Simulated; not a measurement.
YTe: do energies and stresses tell the same story?

Level of theory: DFT r2SCAN, scalar-relativistic, plane waves, PAW.

Settings: cutoff 500 eV, Γ-centred mesh 12×12×12 on the computed 2-atom cell, Gaussian smearing of 0.10 eV; no spin polarisation.

Relaxed cell: Fm-3m, a = 6.165 Å, b = 6.165 Å, c = 6.165 Å, α = 90.00°, β = 90.00°, γ = 90.00°, 2 atoms in the primitive cell. Whether it is the stable form of this composition wasn't checked.

Energies at zero smearing and pressures from the stress tensor, at volumes with shape and atoms relaxed:
| V (Å³/atom) | E − E(first) (meV/atom) | P (GPa) |
| --- | --- | --- |
| 25.772 | 0.00 | 11.08 |
| 26.651 | -50.98 | 7.61 |
| 27.529 | -84.38 | 4.66 |
| 28.408 | -102.81 | 2.14 |
| 29.287 | -108.48 | 0.00 |
| 30.165 | -103.28 | -1.83 |
| 31.044 | -88.81 | -3.38 |
| 32.215 | -57.45 | -5.11 |

Check P = −dE/dV between neighbouring volumes, and get the bulk modulus from the pressures alone.

With 1 eV/Å³ = 160.2 GPa:
```json
{"middle V (Å³/atom)": "26.212", "−ΔE/ΔV (GPa)": "9.296", "mean P (GPa)": "9.345"}
{"middle V (Å³/atom)": "27.090", "−ΔE/ΔV (GPa)": "6.091", "mean P (GPa)": "6.135"}
{"middle V (Å³/atom)": "27.969", "−ΔE/ΔV (GPa)": "3.361", "mean P (GPa)": "3.401"}
{"middle V (Å³/atom)": "28.847", "−ΔE/ΔV (GPa)": "1.034", "mean P (GPa)": "1.071"}
{"middle V (Å³/atom)": "29.726", "−ΔE/ΔV (GPa)": "-0.949", "mean P (GPa)": "-0.914"}
{"middle V (Å³/atom)": "30.605", "−ΔE/ΔV (GPa)": "-2.639", "mean P (GPa)": "-2.606"}
{"middle V (Å³/atom)": "31.630", "−ΔE/ΔV (GPa)": "-4.290", "mean P (GPa)": "-4.246"}
```

The two differ by 0.05 GPa at most. The mean of two end pressures misses the average over a step by about ΔV² P″/12, up to 0.05 GPa here; with that taken off 0.01 GPa remains. Around V = 29.287 Å³/atom, the two neighbours give B = −V ΔP/ΔV = 29.287 × 3.97 / 1.757 = 66.2 GPa, against B0 = 65.9 GPa from the Birch–Murnaghan fit of the energies.

Wall time of the runs with 2 atoms in the input, where recorded: r2SCAN single point (8 runs), 10 to 40 s each; r2SCAN cell relaxation, 55 s. They ran on one thread of Arm Neoverse V1. Launch command: `dft run input.yaml --threads 1 --pin off --max-ram 2560MiB --backend cpu --events-out ev --progress --plain --runs-dir out`. The times give a sense of scale, and aren't a controlled comparison. The hosts were shared, and the program was a development build.
